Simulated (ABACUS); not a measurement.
Crystal: GdRh.

```
Gd Rh
1.0
     3.43500    0.00000    0.00000
     0.00000    3.43500    0.00000
     0.00000    0.00000    3.43500
Gd Rh
1 1
Direct
  0.00000 0.00000 0.00000
  0.50000 0.50000 0.50000
```

| Property | Result |
| --- | --- |
| Program | ABACUS 3.10.1 |
| Task | single point |
| Functional | PBE |
| Potentials or basis | PseudoDojo NC SR 0.4.1 PBE standard, lanthanides 3+ (f in core) |
| Cutoff | 1211 eV |
| Density cutoff | 4844 eV |
| Basis | plane waves |
| k mesh | 8 × 8 × 8 |
| Occupations | fermi-dirac, width 0.05 eV |
| Spin | collinear spin, ferromagnetic start |
| Starting moments | [0.0, 0.6] μB |

On this cell: largest force zero by symmetry; net moment 0.00 μB per cell; band gap on the k mesh none (metal or under the smearing width).

The same run follows on a disturbed copy (atoms moved at random, drawn with an rms of 0.05 Å):

```xyz
2
Lattice="3.4350 0.0000 0.0000 0.0000 3.4350 0.0000 0.0000 0.0000 3.4350" Properties=species:S:1:pos:R:3 pbc="T T T"
Gd    0.0036    0.0367   -0.0257
Rh    1.7383    1.7183    1.7166
```

Problem. What does the disturbed cell give?

Solution. The energy (extrapolated to zero smearing) moves by +1.8 meV/atom; largest force 0.151 eV/Å; net moment 0.00 μB per cell; band gap on the k mesh none (metal or under the smearing width).

Forces in eV/Å, atoms in the order of the input:
```
Gd   0.056 -0.116  0.080
Rh  -0.056  0.116 -0.080
```

Caveats: spin-orbit coupling is left out, which moves the levels of the heavy elements; the 4f electrons are frozen in the core as for a trivalent ion, so they carry no moment and show no levels; there are fewer bands than atomic start orbitals, so a level may be missed at k points of high symmetry (some runs).

Of two timed runs behind this (PBE single point; inputs of 2 atoms), the shorter needed 19 s of wall time and the longer 2.1 min, on 4 MPI ranks of Intel Xeon Platinum 8488C (Sapphire Rapids). Launch command: `OMP_NUM_THREADS=1 mpirun -np 4 abacus > log`. The hosts were shared with other jobs.
